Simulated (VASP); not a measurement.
# EuS (Fm-3m) in VASP: single point with PBE

Aim: the single point of EuS with PBE.

All numbers are computed with VASP 6.6.1; they aren't measurements. Logs are shortened: lines on timing, memory, paths and dates and some standing lists are left out, and cuts for length are marked.

**The experiment to reproduce.**

“Crystal-field mediated electronic transitions of EuS up to 35 GPa”, 2022, pmc:8786971 reports, for a powder of EuS at 300 K: band gap 1.72 eV (optical).

How close the calculation comes is told below.

## Step 1: The crystal as given

It takes space group Fm-3m (No. 225, cubic). The conventional cell has a = 5.882 Å, b = 5.882 Å, c = 5.882 Å, α = 90.00°, β = 90.00°, γ = 90.00°. Eu (site symmetry m-3m) has 6 S at 2.94 Å as nearest neighbours. S (site symmetry m-3m) has 6 Eu at 2.94 Å as nearest neighbours.

The cell is a database's computed one.

## Step 2: Single point, PBE, collinear spin, typed start

INCAR

```
SYSTEM = EuS
PREC = Accurate
ENCUT = 520
EDIFF = 1E-6
ISMEAR = 0
SIGMA = 0.1
LREAL = .False.
LASPH = .True.
NELM = 150
ALGO = Fast
ISIF = 2
LWAVE = .False.
LCHARG = .False.
ISPIN = 2
MAGMOM = 7 0
LORBIT = 11
LMAXMIX = 6
GGA = PE
NBANDS = 22
```

KPOINTS

```
Automatic mesh
0
Gamma
  6 6 6
  0 0 0
```

POSCAR

```
EuS
1.0
    0.0000000000      2.9412300000      2.9412300000
    2.9412300000      0.0000000000      2.9412300000
    2.9412300000      2.9412300000      0.0000000000
Eu S
1 1
Direct
    0.0000000000      0.0000000000      0.0000000000
    0.5000000000      0.5000000000      0.5000000000
```

Potentials or basis: VASP PAW PBE potentials, release 64 (Eu, S).

Launch:

```sh
$ cat potpaw_PBE.64/Eu/POTCAR potpaw_PBE.64/S/POTCAR > POTCAR
$ mpirun -np 1 vasp_std > vasp.out
```

OUTCAR:

```text
SYSTEM = EuS
   PREC = Accurate
   ENCUT = 520
   EDIFF = 1E-6
   ISMEAR = 0
   LREAL = .False.
   LASPH = .True.
   NELM = 150
   ISIF = 2
   ISPIN = 2
   LORBIT = 11
   GGA = PE

 ion  position               nearest neighbor table
   1  0.000  0.000  0.000-   2 2.94   2 2.94   2 2.94   2 2.94   2 2.94   2 2.94
   2  0.500  0.500  0.500-   1 2.94   1 2.94   1 2.94   1 2.94   1 2.94   1 2.94

  LATTYP: Found a face centered cubic cell.
 ALAT       =     5.8824600000

  Lattice vectors:

 A1 = (   0.0000000000,   2.9412300000,   2.9412300000)
 A2 = (   2.9412300000,   0.0000000000,   2.9412300000)
 A3 = (   2.9412300000,   2.9412300000,   0.0000000000)

Analysis of symmetry for initial positions (statically):
=====================================================================
 Subroutine PRICEL returns:
 Original cell was already a primitive cell.

 Routine SETGRP: Setting up the symmetry group for a
 face centered cubic supercell.

 Subroutine GETGRP returns: Found 48 space group operations
 (whereof 48 operations were pure point group operations)
 out of a pool of 48 trial point group operations.

The static configuration has the point symmetry O_h .

Analysis of symmetry for dynamics (positions and initial velocities):
=====================================================================
 Subroutine PRICEL returns:
 Original cell was already a primitive cell.

 Routine SETGRP: Setting up the symmetry group for a
 face centered cubic supercell.

 Subroutine GETGRP returns: Found 48 space group operations
 (whereof 48 operations were pure point group operations)
 out of a pool of 48 trial point group operations.

The dynamic configuration has the point symmetry O_h .

Analysis of structural, dynamic, and magnetic symmetry:
=====================================================================
 Subroutine PRICEL returns:
 Original cell was already a primitive cell.

 Routine SETGRP: Setting up the symmetry group for a
 face centered cubic supercell.

 Subroutine GETGRP returns: Found 48 space group operations
 (whereof 48 operations were pure point group operations)
 out of a pool of 48 trial point group operations.

The overall configuration has the point symmetry O_h .

 Subroutine INISYM returns: Found 48 space group operations
 (whereof 48 operations are pure point group operations),
 and found     1 'primitive' translations

----------------------------------------------------------------------------------------

                                     Primitive cell

  volume of cell :      50.8882

  direct lattice vectors                    reciprocal lattice vectors
     0.000000000  2.941230000  2.941230000    -0.169996906  0.169996906  0.169996906
     2.941230000  0.000000000  2.941230000     0.169996906 -0.169996906  0.169996906
     2.941230000  2.941230000  0.000000000     0.169996906  0.169996906 -0.169996906

  length of vectors
     4.159527356  4.159527356  4.159527356     0.294443278  0.294443278  0.294443278

  position of ions in fractional coordinates (direct lattice)
     0.000000000  0.000000000  0.000000000
     0.500000000  0.500000000  0.500000000

  ion indices of the primitive-cell ions
   primitive index   ion index
                 1           1
                 2           2

----------------------------------------------------------------------------------------

 KPOINTS: Automatic mesh

Automatic generation of k-mesh.
 Grid dimensions read from file:
 generate k-points for:    6    6    6

 Generating k-lattice:

  Cartesian coordinates                     Fractional coordinates (reciprocal lattice)
    -0.028332818  0.028332818  0.028332818     0.166666667  0.000000000  0.000000000
     0.028332818 -0.028332818  0.028332818     0.000000000  0.166666667  0.000000000
     0.028332818  0.028332818 -0.028332818     0.000000000  0.000000000  0.166666667

  Length of vectors
     0.049073880  0.049073880  0.049073880

  Shift w.r.t. Gamma in fractional coordinates (k-lattice)
     0.000000000  0.000000000  0.000000000

 Subroutine IBZKPT returns following result:
 ===========================================

 Found     16 irreducible k-points:

 Following reciprocal coordinates:
            Coordinates               Weight
  0.000000  0.000000  0.000000      1.000000
  0.166667  0.000000  0.000000      8.000000
  0.333333  0.000000  0.000000      8.000000
  0.500000  0.000000  0.000000      4.000000
  0.166667  0.166667  0.000000      6.000000
  0.333333  0.166667  0.000000     24.000000
[... 8 lines left out ...]
 -0.333333  0.333333  0.166667     24.000000
 -0.333333  0.500000  0.166667     12.000000
   k-points           NKPTS =     16   k-points in BZ     NKDIM =     16   number of bands    NBANDS=     22
   number of dos      NEDOS =    301   number of ions     NIONS =      2
   total plane-waves  NPLWV =  32768
   dimension x,y,z NGX =    32 NGY =   32 NGZ =   32
   dimension x,y,z NGXF=    64 NGYF=   64 NGZF=   64
   ions per type =               1   1
   NGX,Y,Z   is equivalent  to a cutoff of  12.79, 12.79, 12.79 a.u.
   NGXF,Y,Z  is equivalent  to a cutoff of  25.58, 25.58, 25.58 a.u.
 SYSTEM =  EuS
   PREC   = accura    normal or accurate (medium, high low for compatibility)
   ISTART =      0    job   : 0-new  1-cont  2-samecut
   ICHARG =      2    charge: 1-file 2-atom 10-const
   ISPIN  =      2    spin polarized calculation?
   LNONCOLLINEAR =      F non collinear calculations
   LSORBIT =      F    spin-orbit coupling
   LASPH  =      T    aspherical Exc in radial PAW
   ENCUT  =  520.0 eV  38.22 Ry    6.18 a.u.   7.73  7.73  7.73*2*pi/ulx,y,z
   NELM   =    150;   NELMIN=  2; NELMDL= -5     # of ELM steps
   EDIFF  = 0.1E-05   stopping-criterion for ELM
   LREAL  =      F    real-space projection
   EDIFFG = 0.1E-04   stopping-criterion for IOM
   NSW    =      0    number of steps for IOM
   IBRION =     -1    ionic relax: 0-MD 1-quasi-New 2-CG
   NFREE  =      0    steps in history (QN), initial steepest desc. (CG)
   ISIF   =      2    stress and relaxation
   ISYM   =      2    0-nonsym 1-usesym 2-fastsym
   POTIM  = 0.5000    time-step for ionic-motion
   TEBEG  =    0.0;   TEEND  =   0.0 temperature during run
   PSTRESS=    0.0 pullay stress
   NELECT =      23.0000    total number of electrons
   NUPDOWN=      -1.0000    fix difference up-down
   EMIN   =  10.00;   EMAX   =-10.00  energy-range for DOS
   EFERMI =   0.00;   METHOD = LEGACY
   ISMEAR =     0;   SIGMA  =   0.10  broadening in eV -4-tet -1-fermi 0-gaus
   EFERMI_NEDOS =   21; number of points for ismear=-14 and -15
   IALGO  =     68    algorithm
   IMIX   =      4    mixing-type and parameters
     AMIX     =   0.40;   BMIX     =  1.00
     AMIX_MAG =   1.60;   BMIX_MAG =  1.00
  volume/ion in A,a.u.               =      25.44       171.71
  Fermi-wavevector in a.u.,A,eV,Ry     =   1.256353  2.374164 21.475758  1.578424
  Thomas-Fermi vector in A             =   2.390065
   LORBIT       =     11    0 simple, 1 ext, 2 COOP (PROOUT), +10 PAW based schemes
   GGA     = PE    functional components
   LHFCALC =     F    Hartree Fock is set to
   AEXX    =    0.0000 exact exchange contribution
   IVDW    =     0    specifies the selected vdW correction
   LEPSILON=     F    determine dielectric tensor
   LRPA    =     F    only Hartree local field effects (RPA)
 spin polarized calculation
 RMM-DIIS sequential band-by-band and
 Gauss-broadening in eV      SIGMA  =   0.10
  energy-cutoff  :      520.00
  volume of cell :       50.89
 maximum number of plane-waves:      1382
   NGX = 15   NGY = 15   NGZ = 15

 number of electron      22.9999995 magnetization       6.9704319

 Free energy of the ion-electron system (eV)
  ---------------------------------------------------
  ext. energy  EPLUGINS =         0.00000000
  ---------------------------------------------------
  free energy    TOTEN  =       -19.92478959 eV

  energy without entropy =      -19.91974637  energy(sigma->0) =      -19.92226798

 E-fermi :   4.5086     XC(G=0):  -9.8190

 val. band max:        4.4740566337   @ k =   0.1667   0.1667   0.0000
 cond. band min:       4.6130229206   @ k =   0.0000   0.0000   0.0000
 fundamental gap:      0.1389662870
 Fermi energy:         4.5085968650

 spin component 1

 k-point     1 :       0.0000    0.0000    0.0000
  band No.  band energies     occupation
      1     -36.9443      1.00000
      2     -15.6451      1.00000
      3     -15.6451      1.00000
      4     -15.6451      1.00000
      5      -9.0620      1.00000
      6       1.7193      1.00000
[... 14 lines left out ...]
     21       6.4596      0.00000
     22      11.9702      0.00000
[... 351 lines left out ...]
 k-point    16 :      -0.3333    0.5000    0.1667
  band No.  band energies     occupation
      1     -36.9235      1.00000
      2     -15.8744      1.00000
      3     -15.7931      1.00000
      4     -15.7750      1.00000
      5      -8.4952      1.00000
      6       0.5444      1.00000
[... 14 lines left out ...]
     21      10.2739      0.00000
     22      12.4123      0.00000
 Fermi energy:         4.5085968650

 spin component 2

 k-point     1 :       0.0000    0.0000    0.0000
  band No.  band energies     occupation
      1     -33.8723      1.00000
      2     -13.3934      1.00000
      3     -13.3934      1.00000
      4     -13.3934      1.00000
      5      -9.0482      1.00000
      6       1.8885      1.00000
[... 14 lines left out ...]
     21       9.2649      0.00000
     22      13.1803      0.00000
[... 352 lines left out ...]
  band No.  band energies     occupation
      1     -33.8436      1.00000
      2     -13.6987      1.00000
      3     -13.5903      1.00000
      4     -13.5892      1.00000
      5      -8.4880      1.00000
      6       0.7213      1.00000
[... 14 lines left out ...]
     21      11.0905      0.00000
     22      13.3967      0.00000

------------------------ aborting loop because EDIFF is reached ----------------------------------------

  FORCE on cell =-STRESS in cart. coord.  units (eV):
  Direction    XX          YY          ZZ          XY          YZ          ZX
  --------------------------------------------------------------------------------------
  -------------------------------------------------------------------------------------
  Total       -0.4151356     -0.4151356     -0.4151356      0.0000000     -0.0000000      0.0000000
  in kB      -13.0702412    -13.0702412    -13.0702412      0.0000000     -0.0000000      0.0000000
  external PRESSURE =     -13.0702412 kB  Pullay stress =       0.0000000 kB

 VOLUME and BASIS-vectors are now :
 -----------------------------------------------------------------------------
  energy-cutoff  :      520.00
  volume of cell :       50.89
      direct lattice vectors                 reciprocal lattice vectors
     0.000000000  2.941230000  2.941230000    -0.169996906  0.169996906  0.169996906
     2.941230000  0.000000000  2.941230000     0.169996906 -0.169996906  0.169996906
     2.941230000  2.941230000  0.000000000     0.169996906  0.169996906 -0.169996906

 POSITION                                       TOTAL-FORCE (eV/Angst)
 -----------------------------------------------------------------------------------
      0.00000      0.00000      0.00000         0.000000     -0.000000      0.000000
      2.94123      2.94123      2.94123        -0.000000      0.000000     -0.000000
 -----------------------------------------------------------------------------------
    total drift:                                0.000000     -0.000000     -0.000000

  FREE ENERGIE OF THE ION-ELECTRON SYSTEM (eV)
  ---------------------------------------------------
  free  energy   TOTEN  =       -19.9247895871 eV

  energy  without entropy=      -19.9197463701  energy(sigma->0) =      -19.92226798

 total charge

# of ion       s       p       d       f       tot
--------------------------------------------------
    1        2.029   5.758   0.331   6.637  14.755
    2        1.316   2.442   0.000   0.000   3.758
--------------------------------------------------
tot          3.345   8.200   0.331   6.637  18.513

 magnetization (x)

# of ion       s       p       d       f       tot
--------------------------------------------------
    1       -0.014  -0.112   0.098   6.603   6.575
    2       -0.007  -0.067   0.000   0.000  -0.075
--------------------------------------------------
tot         -0.022  -0.180   0.098   6.603   6.500
```

It took 1.9 min on 1 thread of Intel Xeon Platinum 8259CL at 2.50GHz (Skylake/Cascade Lake), shared host; peak memory 0.22 GiB.

Results:

```
Free energy                                           : -19.9248 eV
Pressure                                              : -1.3 GPa
Band gap on the k mesh                                : none (metal or under the smearing width)
Net moment                                            : 6.97 μB per cell
Site moments                                          : Eu +6.58; S -0.07 μB
Valence electrons inside the program's atomic spheres : Eu 14.76; S 3.76
```

Caveat: spin-orbit coupling is left out, which moves the levels of the heavy elements; a cell with one magnetic atom can't hold antiferromagnetic order, which such compounds often take; without U or exact exchange the f levels are misplaced, which can close gaps and shift moments and volumes. The state reached can hang on the start; a lower one may exist.

## Step 3: How close it comes

Step 2. A measured gap of EuS is 1.72 eV (optical; 300 K; powder; “Crystal-field mediated electronic transitions of EuS up to 35 GPa”, 2022, pmc:8786971); the calculated 0.00 eV misses it by -1.72 eV. So large a miss can be the level of theory's own, or it may mean another phase, state or a wrong row. Spin-orbit coupling on Eu is left out. The value is that of PBE on a finite k mesh, which can miss the band edges, without temperature or zero-point motion. Semilocal functionals fall short of measured gaps as a rule. The run's magnetic order (collinear spin, typed start) needn't be the measured crystal's. The cell is a database's relaxed one, not the measured one, which moves gaps too.
